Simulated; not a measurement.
Debugging a convergence test of the k-point mesh of Se, space group P2_12_12 (Python API).

The script, `run_kconv.py`:
```python
# -*- coding: utf-8 -*-
'''Convergence of Se with the k-point mesh.'''

from dataclasses import dataclass

import dft as az
import matplotlib.pyplot as plt


@dataclass
class Options:
    smearing: str = 'fixed'


cfg = Options()

system = (
    az.Lattice.orthorhombic(4.868158, 7.90933, 2.740202)
    .space_group(18, hermann_mauguin='P21212')
    .atom('Se', (0.674081, 0.401046, 0.263836))
)

calc = (
    system.calculation()
    .functional(az.Functional.PBESOL)
    .basis(17 * az.Ha)
    .occupations(cfg.smearing)  # whole-number filling, right only where there is a gap
    .forces()  # minus the gradient of the free energy
    .stress()  # positive in compression
)

rows = []
for value in [0.8, 0.6, 0.5, 0.4, 0.33]:
    report = calc.kpoints(spacing=value).run(threads=1).report
    rows.append((value, report['free_energy_ev'] / len(report['lattice']['sites']), report['n_iterations'], sum(report['stress_gpa'][i][i] for i in range(3)) / 3, max(abs(f) for row in report['forces_ev_ang'] for f in row), report['n_kpoints']))

print('spacing (1/A)   F/atom (eV)    iterations       P (GPa)  max component (eV/A)      k-points')
for row in rows:
    print(f'{str(row[0]):>12s}  {row[1]:12.5f}  {row[2]:12d}  {row[3]:12.3f}  {row[4]:20.4f}  {row[5]:12d}')

# the last row is the reference
for row in rows[:-1]:
    shift = 1000 * (row[1] - rows[-1][1])
    print(f'{row[0]}: {shift:+.2f} meV/atom' + ('  (within 1 meV)' if abs(shift) < 1 else ''))
plt.figure(figsize=(4.5, 3))
plt.plot([str(row[0]) for row in rows], [1000 * (row[1] - rows[-1][1]) for row in rows], 'o-')
plt.xlabel('spacing (1/A)')
plt.ylabel('F - F(last) (meV/atom)')
plt.tight_layout()
plt.savefig('kconv.png', dpi=100)
```

```console
$ python run_kconv.py
RunWarning: iter 1: σ=0 fill of 32 bands saw a band overlap (occupied 9.0716 eV > unoccupied 6.2679 eV) — on an unconverged iterate often a transient of an unconverged empty band; one that stands at the close is told there (band_overlap_at_count); if the run fails to converge, the spectrum is likely genuinely metallic [...]
RunWarning: the bands overlap at the fill by count (32 filled at each k-point of a channel): the highest filled level, 9.177026 eV at k-index 0, stands 3.0983 eV over the lowest empty one, 6.078704 eV at k-index 1, so that a fill of the lowest levels lies lower and no gap is reported. A metal, or a carrier in a host's [...]
spacing (1/A)   F/atom (eV)    iterations       P (GPa)  max component (eV/A)      k-points
         0.8   -5423.62801             8         2.554                1.8453             4
         0.6   -5423.48112             8         2.444                1.1839            12
         0.5   -5423.70801             7         0.060                0.4503            12
         0.4   -5423.70408             7         1.191                0.2014            24
        0.33   -5423.62305             7         1.931                0.0457            24
0.8: -4.96 meV/atom
0.6: +141.93 meV/atom
0.5: -84.96 meV/atom
0.4: -81.03 meV/atom
```
(Warnings from the package without file and line, shortened, repeats left out.)

No error stopped it. What is wrong with the input all the same?

The fault: fixed occupations, though the bands overlap at this level of theory. The change:

```diff
--- before
+++ after
@@ -11,3 +11,4 @@
 class Options:
-    smearing: str = 'fixed'
+    smearing: str = 'fermi_dirac'
+    sigma: float = 0.1
 
@@ -26,3 +27,3 @@
     .basis(17 * az.Ha)
-    .occupations(cfg.smearing)  # whole-number filling, right only where there is a gap
+    .occupations(cfg.smearing, width=cfg.sigma)  # smearing steadies the SCF of a metal
     .forces()  # minus the gradient of the free energy
```

After the fix:

```console
$ python run_kconv.py
spacing (1/A)   F/atom (eV)    iterations       P (GPa)  max component (eV/A)      k-points
         0.8   -5424.48619             7        -3.182                0.7409             4
         0.6   -5423.99314             7         0.176                0.1215            12
         0.5   -5424.05232             6        -1.630                0.3219            12
         0.4   -5424.06830             7        -1.024                0.4285            24
        0.33   -5424.03414             6        -0.713                0.2627            24
0.8: -452.06 meV/atom
0.6: +41.00 meV/atom
0.5: -18.18 meV/atom
0.4: -34.17 meV/atom
```

Caveats:
- Pressure is positive in compression.
- This isn't the structure that Se takes at ambient conditions.
- Shifts are counted from the finest mesh, which is itself no proven limit.
- The whole script took 21 s on 1 thread of Intel(R) Xeon(R) Platinum 8375C CPU @ 2.90GHz (Ice Lake), with other jobs on the host, peak memory 0.49 GiB.
